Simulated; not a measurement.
**What a change of settings does to a run on ThS**

The cell is COD entry 9008744, as deposited and not checked against the literature; nothing was relaxed.

First run: DFT, LDA, PAW with the program's default frozen-core files, scalar-relativistic.

```yaml
crystal:
  lattice:
    - [0.0, 2.841, 2.841]
    - [2.841, 0.0, 2.841]
    - [2.841, 2.841, 0.0]
  atoms:
    - { symbol: Th, position: [0.0, 0.0, 0.0] }
    - { symbol: S, position: [0.5, 0.5, 0.5] }
kpoints:
  mp_grid: { grid: [7, 7, 7] }
  band_path:
    path:
      - [0.0, 0.0, 0.0]
      - [0.5, 0.0, 0.5]
      - [0.625, 0.25, 0.625]
      - [0.375, 0.375, 0.75]
      - [0.0, 0.0, 0.0]
      - [0.5, 0.5, 0.5]
      - [0.5, 0.25, 0.75]
      - [0.5, 0.0, 0.5]
    npoints: 5
scf:
  occupations: { method: fermi_dirac, width: 0.03 }
hamiltonian:
  xc: lda
  pseudopotentials: { kind: paw }
output:
  forces: true
  stress: true
  eigenvalues: true
  efg: { contact_densities: true }
```

Result: converged; pressure -3.87 GPa; no gap on the k mesh; 6 SCF iterations.

No spin–orbit coupling, which matters for the heavy atoms here.

The input is then changed:

```diff
@@ -8,5 +8,5 @@
     - { symbol: S, position: [0.5, 0.5, 0.5] }
 kpoints:
-  mp_grid: { grid: [7, 7, 7] }
+  mp_grid: { grid: [4, 4, 4] }
   band_path:
     path:
@@ -21,5 +21,5 @@
     npoints: 5
 scf:
-  occupations: { method: fermi_dirac, width: 0.03 }
+  occupations: { method: methfessel_paxton, width: 0.3 }
 hamiltonian:
   xc: lda
@@ -30,3 +30,8 @@
   eigenvalues: true
   efg: { contact_densities: true }
+  write_density: true
+  write_potential: true
+  elf: true
+  volumetric_format: npy
+accuracy: medium
```

(1) Predict the outcome of the changed run.

Results:

(1) It converged; energy at zero smearing +4.6 meV/atom from the first run; pressure -3.67 GPa; no gap on the k mesh; 6 SCF iterations.

Time and hardware: of two timed runs behind this (inputs of 2 atoms), the shorter took 4.5 s of wall time and the longer 5 s, on one thread of Intel Xeon Platinum 8259CL (Skylake/Cascade Lake). Launch command: `dft run input.yaml --threads 1 --pin off --max-ram 2048MiB --backend cpu --events-out ev --progress --plain --runs-dir out`. The hosts were shared, so the times are rough. The program was a development build.
